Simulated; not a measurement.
Nb3Si, 4 atoms in the cell. The typed cell holds 4 atoms: a = 2.908 Å, b = 2.908 Å, c = 8.547 Å, α = 90.00°, β = 90.00°, γ = 107.12°. The cell comes from a database or a generator and needn't be the stable form of this composition. The cell isn't the ideal one: atoms moved at random, drawn with an rms of 0.05 Å.

| Item | Value |
| --- | --- |
| Program | unnamed code |
| Task | single point |
| Functional | PBE |
| Potentials or basis | built-in PAW |
| Cutoff | 420 eV (not typed: the program's choice for these potentials) |
| k mesh | 10 × 10 × 3 |
| Occupations | fermi-dirac, width 0.05 eV |
| Spin | no spin polarisation |

Potentials or basis: built-in PAW.

Run with:

```console
$ dft run input.yaml --threads 2 --pin off --max-ram 5120MiB --backend cpu --events-out ev --progress --plain --runs-dir out
```

Hardware: 2 threads of Intel(R) Xeon(R) Processor @ 2.50GHz (Skylake/Cascade Lake), on a shared host.

**Question.** Estimate the wall time of this run.

**Answer.** Run time: 16 s on 2 threads of Intel(R) Xeon(R) Processor @ 2.50GHz (Skylake/Cascade Lake) (shared host), peak memory 0.48 GiB. Counts: scf iterations 6, plane waves 1331, k points 152, bands 26.
